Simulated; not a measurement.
# RbBe₂F₅ single point

input.yaml

```yaml
crystal:
  lattice:
    - [3.956796, 2.336201, 0.0]
    - [3.993499, -2.336201, 0.0]
    - [0.106412, -0.034282, -6.096192]
  atoms:
    - { symbol: F, position: [0.323, 0.315, 0.2] }
    - { symbol: F, position: [0.584, 0.916, 0.475] }
    - { symbol: Be, position: [0.695, 0.605, 0.587] }
    - { symbol: F, position: [0.661, 0.673, 0.825] }
    - { symbol: F, position: [0.034, 0.366, 0.533] }
    - { symbol: Be, position: [0.36, 0.26, 0.437] }
    - { symbol: F, position: [0.47, 0.48, 0.53] }
    - { symbol: Rb, position: [0.0, 0.0, 0.0] }
kpoints:
  mp_grid: { grid: [3, 3, 2], shift: [0, 0, 0] }
magnetization:
  spin_polarized: false
scf:
  occupations: { method: fermi_dirac }
hamiltonian:
  pseudopotentials: { kind: paw }
  xc: pbe0
basis:
  ecutwfc: 420
  fft_grid_basis: typed
output:
  forces: true
  stress: true
  eigenvalues: true
  populations: true
  elf: true
  write_potential: true
  volumetric_format: npy
  dos:
    e_range: [-12, 8]
    de: 0.05
    projected: { site_lists: { Be: [Be], F: [F], Rb: [Rb] } }
    method: { smearing: { sigma: 0.1, scheme: gaussian } }
```

Excerpt of what it printed:

```
Warning: output.stress: scf.convergence.dr2_threshold = 1e-7 eV (the SCF's general default) is looser than the 8e-10 eV advised for a printed stress (1e-10 eV for each atom of the cell: 8).
Warning: output.stress: scf.exx.energy_threshold = 1e-6 eV is looser than the 8e-8 eV advised for a stress under a hybrid functional (1e-8 eV for each atom of the cell: 8). Every SCF of the exchange loop can meet its threshold on dr2 while the loop round them stops early: no threshold on dr2 bounds what that leaves in the stress. Set scf.exx.energy_threshold to 8e-8 eV or tighter.
Pseudopotentials: kind: paw
Pseudopotential: F, paw, valence charge 7, recommended cutoff 420 eV (normal), F.paw
Pseudopotential: Be, paw, valence charge 2, recommended cutoff 420 eV (normal), Be.paw
Pseudopotential: Rb, paw, valence charge 9, recommended cutoff 420 eV (normal), Rb.paw
Functional definition: PBE0
  exchange = (1 - a)*pbe_x(kappa = kappa, mu = beta*pi^2/3) + a*exact_x
  correlation = pbe_c(beta = beta)
Crystal: 8 atoms, lattice volume = 113.228 Å³
Basis set: ecut = 420 eV, 2225 PW (Γ), exchange–correlation on 64×64×90 points (8 copies of the dense FFT grid, shifted against one another)
Bands: 32, of which v1, the nominal top of the filled ones, is band 24 counted from 1 (23 counted from 0)
Symmetry: 1 space group operations
Space group: P1 (ITA 1), of the structure as read, at distance tolerance 4.8e-5 Å
k-points: 10 of 18 (time reversal used)
Initial density: superposition of atomic densities (neutral atoms: chi_scale 0, normalization atom), corrected by the library's trained network
Functional: x = pbe(κ = 0.804, μ = 0.2195), c = pbe(β = 0.0667), warm-up for x = 0.75 pbe(κ = 0.804, μ = 0.2195) + 0.25 exact, c = pbe(β = 0.0667)
SCF iter   1: F=—  Δρ=1.21e-3  dr2=9.86e-4
SCF iter   2: F=-7505.0538 eV  Δρ=5.05e-4  dr2=8.62e-5
SCF iter   1: F=—  Δρ=6.41e-3  dr2=4.21e-2
SCF iter   2: F=—  Δρ=3.80e-3  dr2=5.63e-3
SCF iter   3: F=—  Δρ=1.66e-3  dr2=2.25e-3
SCF iter   4: F=—  Δρ=4.25e-4  dr2=1.45e-4
SCF iter   5: F=—  Δρ=2.74e-4  dr2=5.83e-5
SCF iter   6: F=-7507.9081 eV  Δρ=2.27e-5  dr2=3.63e-7
hybrid outer 1: dexx = +1.496e-2 eV, tail = 2.12e-5 eV
SCF iter   1: F=—  Δρ=4.85e-5  dr2=1.37e-6
SCF iter   2: F=—  Δρ=1.59e-5  dr2=1.39e-7
SCF iter   3: F=—  Δρ=8.32e-6  dr2=3.84e-8  defer=5
SCF iter   4: F=—  Δρ=3.03e-6  dr2=6.18e-9
SCF iter   5: F=-7507.9087 eV  Δρ=3.48e-7  dr2=3.11e-10
hybrid outer 2: dexx = +5.255e-7 eV, tail = 1.15e-8 eV, Δε = 1.12e-3 eV (about 2.67e-5 eV left of the loop's levels), ΔF = 3.63e-3 eV/Å (tail 4.95e-4)
Free energy (F): -7507.9087 eV
Frozen-core exchange: fock
Harris-Foulkes:  -7507.9087 eV  (|F-HF|=4.37e-11)
Internal energy: -7507.9087 eV  (E = F + TS)
E sigma→0 (E₀):  -7507.9087 eV
Fermi energy:    3.0495 eV
--- Per-component energies (eV) ---
  E_band       = -483.5028
  E_kinetic    = 1295.1511
  E_local      = -4365.4941  (includes V_loc(G=0)·N_el)
  E_nonlocal   = 546.9039
  E_hartree    = 1620.9803
  E_xc         = -442.4626
  E_vxc        = -536.6162  (∫ρ·V_xc dr)
  E_exx        = -181.4433  (= α·E_x^exact, valence–valence)
  E_paw        = -3698.4700  (= ΣΔE_a)
  E_vpaw       = -302.5328  (= ΣTr[D̂ρ^β])
  E_aug_tail   = 0.0105  (compensation charges beyond the density's cutoff)
  E_ewald      = -2282.5707
  E_core_change = -0.5137  (= ΣΔE_core)
  E_smearing   =  0.0000  (= −TS)
--- Forces (eV/Å), atoms counted from 1 ---
  atom   1  F      0.1637    -0.2380     1.6493
  atom   2  F      0.8927     0.8161     0.9113
  atom   3  Be    -0.2037    -0.2924    -1.8794
  atom   4  F      0.1201     0.0149    -1.2143
  atom   5  F     -1.2356     0.6751    -0.5840
  atom   6  Be     0.5700    -0.7201     1.5513
  atom   7  F     -0.2156    -0.3079    -0.3550
  atom   8  Rb    -0.0916     0.0523    -0.0792
--- Stress (GPa, compression-positive) ---
       13.9907      -0.2261       0.8022
       -0.2261      14.5540      -0.7138
        0.8022      -0.7138      11.2246
  P = ⅓ Tr σ = 13.2565 GPa (132.565 kbar)
```

Origin: a database entry at a rescaled volume. Caveats: the exchange threshold is loose for a stress; the SCF threshold is loose for a stress; hybrid functional on a coarse k mesh; atoms or cell far from equilibrium.

Run time: the run behind this (8 atoms in its input) took 39 s of wall time on 2 threads (processor not recorded). The program was a development build.
